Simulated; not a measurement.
# GaF3: rattled cells, part 2 of 2

This session takes GaF3 and sets out to see what random moves of the atoms cost.

DFT LDA, scalar-relativistic, plane waves, PAW.

## (10) rms move = 0.077 Å

input.yaml

```yaml
crystal:
  lattice:
    - [2.6538980117, 1.5559727756, 4.415005954]
    - [-2.4950324916, 1.3367702664, 4.3963070882]
    - [-0.1104021815, -3.0222305216, 4.448923876]
  atoms:
    - { symbol: Ga, position: [0.502649688, 0.507995932, 0.5040915456] }
    - { symbol: Ga, position: [0.0200358522, -0.0119815431, 0.0123557602] }
    - { symbol: F, position: [0.6463412325, 0.2570174996, 0.840997918] }
    - { symbol: F, position: [0.845997107, 0.6415896569, 0.2588216244] }
    - { symbol: F, position: [0.2412033264, 0.846995463, 0.656521267] }
    - { symbol: F, position: [0.3738489742, 0.7453552475, 0.1231787378] }
    - { symbol: F, position: [0.1347808671, 0.3636897008, 0.7496094311] }
    - { symbol: F, position: [0.7351429526, 0.1493380433, 0.3544237158] }
basis:
  ecutwfc: 420
kpoints:
  mp_grid: { grid: [6, 6, 6] }
hamiltonian:
  xc: lda
scf:
  occupations: { method: gaussian, width: 0.05 }
output:
  forces: true
  stress: true
  eigenvalues: true
```

Command:

```console
dft run input.yaml --threads 2 --pin off --max-ram 2560MiB --backend cpu --events-out ev --progress --plain --runs-dir out
```

Output, shortened:

```text
[...]
SCF converged after 8 iterations
Free energy (F): -12180.215835 eV
[...]
E sigma→0 (E₀):  -12180.215835 eV
Fermi energy:    2.664259 eV
[...]
--- Forces (eV/Å), atoms counted from 1 ---
  atom   1  Ga    -0.09455667    -0.04252503    -0.93686548
  atom   2  Ga    -1.29601387    -0.01258849    -0.94386633
  atom   3  F      0.96805260    -0.42240689     0.59203452
  atom   4  F     -0.21993980     0.68456973     0.51663591
  atom   5  F     -0.10539527    -0.14440623     0.10724017
  atom   6  F      0.07804806    -0.81231400     0.58763911
  atom   7  F      0.45061613     0.27221853     0.09756932
  atom   8  F      0.21926940     0.47747117    -0.02029729
[...]
--- Stress (GPa, compression-positive) ---
       -9.979908      -4.700461       2.502547
       -4.700460     -10.443471       0.967970
        2.502547       0.967970      -9.984489
  P = ⅓ Tr σ = -10.1360 GPa (-101.360 kbar)
--- Band table (eV; the first three rows and the last of 112) ---
[...]
```

Run time: 43 s. Hardware: 2 threads of an Arm CPU, shared host; peak memory 0.62 GiB.

## (11) At rms move = 0.054 Å

input.yaml

```yaml
crystal:
  lattice:
    - [2.5285601355, 1.3812802851, 4.3403377739]
    - [-2.4729432581, 1.3833739949, 4.3074497448]
    - [0.0296216446, -2.9034165818, 4.3702602326]
  atoms:
    - { symbol: Ga, position: [0.4962168094, 0.4972088786, 0.4903482109] }
    - { symbol: Ga, position: [0.0113286524, 0.0008978846, -0.006747002] }
    - { symbol: F, position: [0.6437237767, 0.2555378284, 0.8608461406] }
    - { symbol: F, position: [0.8545173544, 0.6387029721, 0.259371528] }
    - { symbol: F, position: [0.2444084974, 0.863167238, 0.6442222798] }
    - { symbol: F, position: [0.3605488356, 0.7566434167, 0.1237898854] }
    - { symbol: F, position: [0.1415684858, 0.3474922268, 0.764507783] }
    - { symbol: F, position: [0.7476875884, 0.1403495548, 0.3636611744] }
basis:
  ecutwfc: 420
kpoints:
  mp_grid: { grid: [6, 6, 6] }
hamiltonian:
  xc: lda
scf:
  occupations: { method: gaussian, width: 0.05 }
output:
  forces: true
  stress: true
  eigenvalues: true
```

Command:

```console
dft run input.yaml --threads 2 --pin off --max-ram 2560MiB --backend cpu --events-out ev --progress --plain --runs-dir out
```

Output:

```text
Warning: RAYON_NUM_THREADS=2 ignored (pool sized by the plan → 2); use --threads N
Engine: dft, aarch64-unknown-linux-gnu
[... 4 set-up lines as earlier in the session ...]
  exchange = slater_x
  correlation = pw_c
Crystal: 8 atoms, lattice volume = 93.000 Å³
Basis set: ecut = 420 eV, 1841 PW (Γ)
Bands: 42, of which v1, the nominal top of the filled ones, is band 34 counted from 1 (33 counted from 0)
[... 1 set-up line as earlier in the session ...]
Space group: P1 (ITA 1), of the structure as read, at distance tolerance 4.5e-5 Å
k-points: 112 of 216 (time reversal used)
Non-local potential: Ga, projectors of the file, l = 0: 2, l = 1: 2, l = 2: 3, l = 3: 1
Non-local potential: F, projectors of the file, l = 0: 2, l = 1: 2, l = 2: 1
PAW form: soft (Blöchl's): semilocal exchange-correlation on the pseudo side does not see the compensation charge
PAW frozen core: Ga, regenerated for the run's functional, and the local potential with it (the file was generated under x = pbe(κ = 0.804, μ = 0.2195149727645171), c = pbe(β = 0.06672455060314922))
PAW frozen core: F, regenerated for the run's functional, and the local potential with it (the file was generated under x = pbe(κ = 0.804, μ = 0.2195149727645171), c = pbe(β = 0.06672455060314922))
PAW one-centre angular grid: Ga, 590 points (default); XC on 64 Gauss nodes
PAW one-centre angular grid: F, 110 points (default); XC on 64 Gauss nodes
Initial density: superposition of atomic densities (neutral atoms: chi_scale 0, normalization atom), corrected by the library's trained network
Initial wavefunctions: pseudopotential atomic-orbital guess
Functional: x = slater, c = lda
SCF iter   1: F=—  HF=-12180.786963 eV  |F-HF|=—  |Δ(HF+E_count)|=         —  Δρ=2.17e-2  dr2=2.92e-1  ethr=1.77e-3  ⟨swp⟩=5.9  Hψ=17675  notcnv=0  defer=8
preconditioner: auto → Resta (q_TF=auto, 2.590 Å⁻¹)  ε∞=3.6  [insulator: Δε(μ)=4.617 eV  Ē_g=19.811 eV  σ=0.050 eV  W_gap=1.00  n_scr=26 (ndim 8)  ℏωp=31.8 eV  f_vac=0.172  D(μ)=0.00/eV (n_scr^D=0)  ε∞_Penn≈3.6]
SCF iter   2: F=—  HF=-12180.696847 eV  |F-HF|=—  |Δ(HF+E_count)|=   9.01e-2  Δρ=4.33e-3  dr2=5.43e-3  ethr=4.30e-4  ⟨swp⟩=2.0  Hψ=7747  notcnv=0  defer=332
SCF iter   3: F=—  HF=-12180.695565 eV  |F-HF|=—  |Δ(HF+E_count)|=   1.28e-3  Δρ=2.04e-3  dr2=1.82e-3  ethr=7.98e-6  ⟨swp⟩=2.5  Hψ=7664  notcnv=0  defer=220
automatic band count: iteration 3 solves 41 bands in place of 42: the levels show a gap, and the empty bands left out lie too high to hold charge; the band table lists the bands solved (type scf.n_extra_bands for more)
SCF iter   4: F=—  HF=-12180.695157 eV  |F-HF|=—  |Δ(HF+E_count)|=   4.08e-4  Δρ=4.78e-4  dr2=1.07e-4  ethr=2.67e-6  ⟨swp⟩=2.9  Hψ=9049  notcnv=0  defer=220
SCF iter   5: F=—  HF=-12180.695064 eV  |F-HF|=—  |Δ(HF+E_count)|=   9.25e-5  Δρ=1.05e-4  dr2=5.88e-6  ethr=1.58e-7  ⟨swp⟩=2.0  Hψ=7620  notcnv=0  defer=220
SCF iter   6: F=—  HF=-12180.695068 eV  |F-HF|=—  |Δ(HF+E_count)|=   4.14e-6  Δρ=2.53e-5  dr2=4.36e-7  ethr=8.65e-9  ⟨swp⟩=2.8  Hψ=8965  notcnv=0  defer=220
SCF iter   7: F=—  HF=-12180.695069 eV  |F-HF|=—  |Δ(HF+E_count)|=   3.09e-8  Δρ=1.53e-5  dr2=1.32e-7  ethr=1.47e-10  ⟨swp⟩=9.6  Hψ=20359  notcnv=0
Error: SIGTERM received: cancelled by the caller after 7 completed SCF iterations
```

Wall time 37 s (2 threads of an Arm CPU, shared host).

It was stopped at the time limit.

## (12) Results of the scan

The scan, with free energies counted from the undisturbed cell:

| rms move (Å) | ΔE (meV/atom) | largest force (eV/Å) | shortest distance (Å) | pressure (GPa) | gap on the mesh (eV) |
| --- | --- | --- | --- | --- | --- |
| 0.000 | 0.0 | 0.05 | 1.89 | -3.4 | 5.04 |
| 0.038 | 7.1 | 0.86 | 1.85 | -2.6 | 4.97 |
| 0.058 | 47.8 | 2.21 | 1.77 | 8.4 | 5.52 |
| 0.077 | 85.4 | 1.60 | 1.81 | -10.1 | 4.08 |
| 0.408 | 4566.8 | 136.55 | 1.08 | 148.7 | 2.45 |
| 0.435 | 1344.6 | 34.02 | 1.36 | 29.8 | 2.40 |

## (13) Summary of results

The summary covers parts 1 to 2.

| quantity | value |
| --- | --- |
| costliest cell | 4566.8 meV/atom at an rms move of 0.408 Å |
| step 4, run with xc r2scan, ecutwfc left out (against step 3) | converged; the pressure goes from -3.4 to 0.4 GPa; the gap on the mesh goes from 5.04 to 6.22 eV |

The cost runs from 7.1 to 4566.8 meV/atom. Energy over the square of the rms move lies between 4.9 and 27.4 eV/Å² per atom; a harmonic solid under isotropic random moves would keep it roughly constant, while strain and close contacts change it. The gap on the mesh stays between 2.40 and 5.52 eV. Where forces pass 15 eV/Å atoms stand far too close, the PAW spheres overlap strongly and those numbers are rough.
